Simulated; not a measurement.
Here is a calculation.

The input input.yaml:

```yaml
crystal:
  lattice:
    - [2.8795009639, 0.0, 0.0]
    - [0.039072758, 2.8792794796, 0.0]
    - [0.0174953863, 0.0172449008, 5.1763391994]
  atoms:
    - { symbol: Cu, position: [0.0, 0.5, 0.0] }
    - { symbol: Cu, position: [0.5, 0.0, 0.5] }
    - { symbol: O, position: [0.99842397, 0.00167178, 0.7498871] }
    - { symbol: O, position: [0.00157603, 0.99832822, 0.2501129] }
hamiltonian:
  xc: rpbe
  pseudopotentials: { kind: paw }
kpoints:
  mp_grid: { grid: [9, 9, 5] }
scf:
  occupations: { method: fermi_dirac, width: 0.05 }
output:
  forces: true
  stress: true
  eigenvalues: true
relax:
  f_tol: 0.01
  max_steps: 40
  cell: { stress_tol: 0.05 }
```

Potentials or basis: built-in PAW.

The run is started by

```console
$ dft run input.yaml --threads 2 --pin off --max-ram 5632MiB --backend cpu --events-out ev --progress --plain --runs-dir out
```

Task: Estimate the band gap on the k mesh.

Result: None (metal or under the smearing width).

Task: What does it give for the space group after relaxing (to 0.05 Å)?

Result: P4_2/mmc (No. 131).

Task: Predict the relaxed cell.

Result: a = 2.991 Å, b = 2.990 Å, c = 5.193 Å, α = 89.98°, β = 89.98°, γ = 89.87°.

Final structure:
```cif
data_structure
_symmetry_space_group_name_H-M 'P 1'
_symmetry_Int_Tables_number 1
_cell_length_a 2.9905
_cell_length_b 2.9905
_cell_length_c 5.1925
_cell_angle_alpha 89.977
_cell_angle_beta 89.977
_cell_angle_gamma 89.873
_cell_volume 46.44
loop_
_atom_site_label
_atom_site_type_symbol
_atom_site_fract_x
_atom_site_fract_y
_atom_site_fract_z
_atom_site_occupancy
Cu1 Cu 0.00000 0.50000 0.00000 1
Cu2 Cu 0.50000 0.00000 0.50000 1
O1 O 0.99988 0.00012 0.75000 1
O2 O 0.00012 0.99988 0.25000 1
```

Caveat: the run has no spin polarisation; semilocal functionals often make such compounds metallic where correlation or magnetic order opens a gap, which also shifts bond lengths. With open d or f shells a metallic result of RPBE can be an artefact of self-interaction; +U or a hybrid may open a gap.

Run time: the RPBE cell relaxation behind this (4 atoms in its input) took 49 s of wall time on 2 threads of Arm Neoverse V2, with a peak memory of 0.49 GiB. The host was shared, so the time is rough. The program was a development build.
